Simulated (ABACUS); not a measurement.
This ABACUS 3.10.1 run on YN needs a look.

INPUT

```
INPUT_PARAMETERS
suffix              YN
calculation         scf
basis_type          lcao
pseudo_dir          ./
orbital_dir         ./
symmetry            1
dft_functional      pbe
ecutwfc             12
pseudo_rcut         7
nspin               1
nbands              12
ks_solver           genelpa
smearing_method     fd
smearing_sigma      0.00367493
scf_thr             1e-07
scf_nmax            50
mixing_type         broyden
mixing_beta         0.7
cal_force           1
cal_stress          1
out_mul             1
```

Contents of STRU:

```
ATOMIC_SPECIES
Y 88.9058 Y.upf
N 14.0070 N.upf

NUMERICAL_ORBITAL
Y_confined-atom_8au_3s2p2d1f.orb
N_confined-atom_6au_2s2p1d.orb

LATTICE_CONSTANT
1.8897261246

LATTICE_VECTORS
0.0000000000 2.6479930000 2.6479930000
2.6479930000 0.0000000000 2.6479930000
2.6479930000 2.6479930000 0.0000000000

ATOMIC_POSITIONS
Direct

Y
0.0
1
0.0000000000 0.0000000000 0.0000000000 1 1 1

N
0.0
1
0.2500000000 0.2500000000 0.2500000000 1 1 1
```

The input KPT:

```
K_POINTS
0
Gamma
4 4 4 0 0 0
```

Potentials or basis: PseudoDojo NC SR 0.4.1 PBE standard, DZP LCAO (the cutoffs set its grid).

The run is started by

```console
$ OMP_NUM_THREADS=4 abacus > log
```

running log:

```text
ABACUS v3.10.1

               Atomic-orbital Based Ab-initio Computation at UStc

 ------------------------------------------------------------------------------------

 READING GENERAL INFORMATION
                           global_out_dir = OUT.YN/
                           global_in_card = INPUT
                               pseudo_dir = ./
                              orbital_dir = ./
                                    DSIZE = 1
                                    GSIZE = 1

 READING UNITCELL INFORMATION
                                    ntype = 2
[... 375 lines left out ...]
----------------------------------------------------------

 charge density convergence is achieved
 final etot is -1395.994137 eV
 EFERMI = 9.5217245105 eV

[... 85 lines left out ...]
[... levels at 2 further k points ...]

 correction force for each atom along direction 1 is -0.0247161
 correction force for each atom along direction 2 is -0.0109639
 correction force for each atom along direction 3 is -0.0419579
------------------------------------------------------------------------------------------
 TOTAL-FORCE (eV/Angstrom)
------------------------------------------------------------------------------------------
                        Y1         0.0000000000         0.0000000000         0.0000000000
                        N1         0.0000000000         0.0000000000         0.0000000000
------------------------------------------------------------------------------------------

----------------------------------------------------------------
 TOTAL-STRESS (KBAR)
----------------------------------------------------------------
        32.4168530155         0.0000000000         0.0000000000
        -0.0000000000        32.4168530155         0.0000000000
        -0.0000000000         0.0000000000        32.4168530155
----------------------------------------------------------------
 TOTAL-PRESSURE: 32.416853 KBAR

 --------------------------------------------
 !FINAL_ETOT_IS -1395.9941370054582421 eV
 --------------------------------------------
```

On the terminal:

```text
ABACUS v3.10.1

[... 46 lines left out ...]
----------------------------------------------------------------
 TOTAL-PRESSURE: 32.416853 KBAR
```

Task: How did it end, and where is the flaw?

Result: The run converged. The input holds a flaw that was put in on purpose: cutoff far too low (ecutwfc = 12). The program doesn't stop on it, so the numbers can't be trusted though the run ends normally.

Time and hardware: the PBE single point behind this (2 atoms in its input) took 1.9 s (wall time) on 4 threads of Intel Xeon Platinum 8488C (Sapphire Rapids). The host was shared with other jobs, which can slow a run.
